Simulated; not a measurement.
# AlCr2: one candidate structure

Aim: relax AlCr2 from this start, structure listed in a database for this formula (I4/mmm, No. 139), and see where it ends.

Program: an electronic-structure code. Level of theory: DFT PBE, scalar-relativistic, plane waves, PAW. These are calculated values, not measurements.

### Step 1. The structure to begin with

Symmetry: I4/mmm, No. 139, tetragonal system. The conventional cell has a = 2.931 Å, b = 2.931 Å, c = 8.626 Å, α = 90.00°, β = 90.00°, γ = 90.00°. Al (site symmetry 4/mmm) is surrounded by 10 Cr at 2.61 to 2.72 Å and 4 Al at 2.93 Å. Cr (site symmetry 4mm) is surrounded by 4 Cr at 2.36 Å and 5 Al at 2.61 to 2.72 Å.

Structure file:

```xyz
3
Lattice="-1.4654 1.4654 4.3128 1.4654 -1.4654 4.3128 1.4654 1.4654 -4.3128" Properties=species:S:1:pos:R:3 pbc="T T T"
Al    0.0000    0.0000    0.0000
Cr    0.0000    0.0000    2.7213
Cr    0.0000    0.0000    5.9043
```

### Step 2. Quick check of gap, pressure and forces

input.yaml

```yaml
crystal:
  lattice:
    - [-1.465389668, 1.465389668, 4.3128422586]
    - [1.465389668, -1.465389668, 4.3128422586]
    - [1.465389668, 1.465389668, -4.3128422586]
  atoms:
    - { symbol: Al, position: [0.0, 0.0, 0.0] }
    - { symbol: Cr, position: [0.31549273, 0.31549273, 0.0], spin: 3.0 }
    - { symbol: Cr, position: [0.68450727, 0.68450727, 0.0], spin: 3.0 }
basis:
  ecutwfc: 420
kpoints:
  mp_grid: { grid: [8, 8, 8] }
hamiltonian:
  xc: pbe
scf:
  occupations: { method: gaussian, width: 0.1 }
  lower_state_search: "off"
output:
  forces: true
  stress: true
  eigenvalues: true
  populations: true
magnetization:
  spin_polarized: true
```

On the command line:

```console
$ dft run input.yaml --threads 1 --pin off --max-ram 2560MiB --backend cpu --events-out ev --progress --plain --runs-dir out
```

Log (excerpt; [...] marks lines left out):

```text
Warning: RAYON_NUM_THREADS=1 ignored (pool sized by the plan → 1); use --threads N
[...]
Pseudopotentials: kind: paw
Pseudopotential: Al, paw, valence charge 3, recommended cutoff 420 eV (normal), Al.paw
Pseudopotential: Cr, paw, valence charge 14, recommended cutoff 420 eV (normal), Cr.paw
Functional definition: PBE
[...]
Crystal: 3 atoms, lattice volume = 37.045 Å³
Basis set: ecut = 420 eV, 699 PW (Γ), FFT grids on a1+a3, a2+a3, a3, exchange–correlation on 40×40×64 points (8 copies of the dense FFT grid, shifted against one another)
Bands: 23, of which v1, the nominal top of the filled ones, is band 16 counted from 1 (15 counted from 0)
Symmetry: 16 space group operations
Space group: I4/mmm (ITA 139), of the structure as read, at distance tolerance 3.3e-5 Å
Magnetic group: BNS 139.531 (UNI 1191), of the structure as read, at distance tolerance 3.3e-5 Å
k-points: 59 of 512
[...]
Starting moments: Σ|m| = 6 μB on 2 of 3 sites
[...]
SCF iter   1: F=—  HF=-7294.723205 eV  |F-HF|=—  |Δ(HF+E_count)|=         —  Δρ=2.18e-1 (↑2.18e-1 ↓6.36e-2)  dr2=1.44e1  dr2_m=5.28e0  M=1.923 μB ∫|m|=2.088 μB  β_m=0.30  ethr=3.10e-3  ⟨swp⟩=4.1  Hψ=9865  notcnv=0
[...]
spin=Collinear: Kerker preconditioning applied to the charge; magnetization (m = ρ↑ − ρ↓) channel mixes plain (no charge-response kernel on spin).
[...]
spin-set hold released at iteration 2 (the charge has settled, or the pull on large starting moments outlasts its swing): the magnetisation degrees of freedom join the quasi-Newton model from the next iteration; the mixer history was flushed
[...]
SCF iter  14: F=-7293.341769 eV  HF=-7293.341769 eV  |F-HF|=5.91e-11  |Δ(HF+E_count)|=  5.59e-10  Δρ=3.13e-7 (↑1.95e-7 ↓3.13e-7)  dr2=7.19e-11  dr2_m=4.50e-12  M=-0.000 μB ∫|m|=0.000 μB  ethr=4.80e-12  ⟨swp⟩=1.0  Hψ=7168  notcnv=0
WARN: the starting moments were not kept: the SCF closed with an absolute magnetisation of 9.7e-6 μB, where they sum to 6 μB in size (2 sites). That is at most 0.1 of that sum. Measured as dr2_m measures the in/out step, that magnetisation stands 3.8e-11 eV from none, at or under the [...]
SCF converged after 14 iterations
Magnetization: -0.0000 μB (15.5000 up, 15.5000 down)
Absolute magnetization: 0.0000 μB (∫|ρ↑−ρ↓|, with the PAW one-centre terms)
Spin contamination: 0.0000 ħ² per cell (⟨S²⟩ above its minimum at these occupations)
Per-site moments (μB) at R_I (Å): [(2.2596734306783816e-7, 1.0778500120156493), (-3.930234504588197e-6, 0.9736459807331715), (-3.930234504626057e-6, 0.9736459807331715)]
Free energy (F): -7293.341769 eV
[...]
E sigma→0 (E₀):  -7293.333982 eV
Entropy (-TS):   -0.015573 eV (-5.191 meV/atom)
Fermi energy:    15.438992 eV
[...]
--- Forces (eV/Å), atoms counted from 1 ---
  atom   1  Al     0.00000000    -0.00000000    -0.00000000
  atom   2  Cr     0.00000000    -0.00000000     0.11219751
  atom   3  Cr     0.00000000    -0.00000000    -0.11219751
[...]
--- Stress (GPa, compression-positive) ---
        4.342009       0.000000       0.000000
        0.000000       4.342009       0.000000
        0.000000       0.000000       3.262378
  P = ⅓ Tr σ = 3.9821 GPa (39.821 kbar)
--- Band table (eV; the first three rows and the last of 118) ---
[... band rows left out ...]
[...]
--- Löwdin populations: 3 sites ---
  site symbol       q [e]    m [muB]
     0     Al      3.1962     0.0000
     1     Cr     13.8201    -0.0000
     2     Cr     13.8201    -0.0000
  spilling = 0.005275 (of n_electrons = 31.000000)
```

It took 4.7 s on 1 thread of Intel Xeon 6975P-C (Granite Rapids), shared host; peak memory 0.41 GiB.

By site:

| atom | Löwdin electrons |
| --- | --- |
| Al1 | 3.20 |
| Cr2 | 13.82 |
| Cr3 | 13.82 |

The Löwdin counts miss 0.16 of the 31 electrons, which the atomic orbitals do not span, so they are no charges.

Read-out: pressure 4.0 GPa, largest force 0.11 eV/Å, gap on this mesh none (metal). By this gap the next run takes a mesh of 22×22×22.

(Part 1 of 2 ends here.)
